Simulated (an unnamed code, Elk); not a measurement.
## Code against code: SnTe (Fm-3m)

```yaml
crystal:
  lattice:
    - [0.00000, 3.15085, 3.15085]
    - [3.15085, 0.00000, 3.15085]
    - [3.15085, 3.15085, 0.00000]
  atoms:
    - { symbol: Sn, position: [0.00000, 0.00000, 0.00000] }
    - { symbol: Te, position: [0.50000, 0.50000, 0.50000] }
```

Cell and positions are as listed in the database, not relaxed. Both programs use LDA, scalar-relativistic bands, a 6×6×6 mesh for the density and a 12×12×12 mesh for the levels. Elk 11.2.3 with local patches: APW+lo, RKmax 7.5, extra and conduction local orbitals on the fine mesh. The unnamed code: LAPW with a basis error target of 1 meV/atom.

Q: Elk gives a gap of 0.106 eV and a least direct gap of 0.106 eV on the mesh. What does the unnamed code give?

A: 0.106 and 0.106 eV: differences of 0 and 0 meV.

Q: How do the interband spectra along x compare, as means of ε₂ over windows of 3 eV (independent particles; Gaussian lines of σ = 0.15 eV in the unnamed code, Lorentzian lines of half width 0.11 eV in Elk)?

A: 

```
window (eV)   Elk  unnamed  unnamed/Elk
     3 to 6  4.30    3.79        0.88
     6 to 9  3.33    3.37        1.01
    9 to 12  0.90    0.84        0.93
   12 to 15  0.41    0.39        0.95
   15 to 18  0.23    0.22        0.96
   18 to 21  0.12    0.11        0.91
   21 to 24  0.20    0.20        0.99
```

Lorentzian tails move some weight between windows, most of all next to a gap or a strong peak.

Known limits: no spin-orbit coupling on heavy atoms; semilocal gaps are low, and what follows the gap (onsets, screening, light masses) shifts with it; an audit marked the listed cell as up to 0.3 per cent off later refinements; rock-salt SnTe distorts to a rhombohedral form at low temperature, and its gap hangs on spin-orbit coupling.

Wall time with 2 atoms in the input: LDA band structure in the unnamed code, 1.7 min, on one thread of Arm Neoverse V1. The hosts were shared, and the unnamed code was a development build.
